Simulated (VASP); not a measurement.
The system is YCu.

```xyz
2
Lattice="3.4581 0.0000 0.0000 0.0000 3.4581 0.0000 0.0000 0.0000 3.4581" Properties=species:S:1:pos:R:3 pbc="T T T"
Y     0.0000    0.0000    0.0000
Cu    1.7291    1.7291    1.7291
```

The cell comes from a database or a generator and needn't be the stable form of this composition.

- Program: VASP 6.6.1
- Task: single point
- Functional: PBE
- Potentials or basis: VASP PAW PBE potentials, release 64 (Y_sv, Cu)
- Cutoff: 520 eV
- k mesh: 8 × 8 × 8
- Occupations: fermi-dirac, width 0.05 eV
- Spin: no spin polarisation

On this cell: pressure 1.4 GPa; largest force zero by symmetry; band gap on the k mesh none (metal or under the smearing width).

The same run follows on a disturbed copy (atoms moved at random, drawn with an rms of 0.05 Å):

```
Y Cu
1.0
     3.45812    0.00000    0.00000
     0.00000    3.45812    0.00000
     0.00000    0.00000    3.45812
Y Cu
1 1
Direct
  0.00816 0.99198 0.01495
  0.50443 0.50978 0.49062
```

Q: What does the disturbed cell give?

A: The energy (extrapolated to zero smearing) moves by +8.0 meV/atom; pressure 1.7 GPa; largest force 0.304 eV/Å; band gap on the k mesh none (metal or under the smearing width).

Forces on the atoms (eV/Å):
```
Y   -0.037  0.179 -0.243
Cu   0.037 -0.179  0.243
```

Stress tensor (GPa, compression positive):
```
 1.67 -0.03  0.04
-0.03  1.65 -0.20
 0.04 -0.20  1.64
```

Time and hardware: of two timed runs behind this (PBE single point; inputs of 2 atoms), the shorter needed 39 s of wall time and the longer 4.2 min, on one MPI rank of Intel Xeon Platinum 8488C (Sapphire Rapids). Launch command: `mpirun -np 1 vasp_std > vasp.out`. The hosts were shared with other jobs.
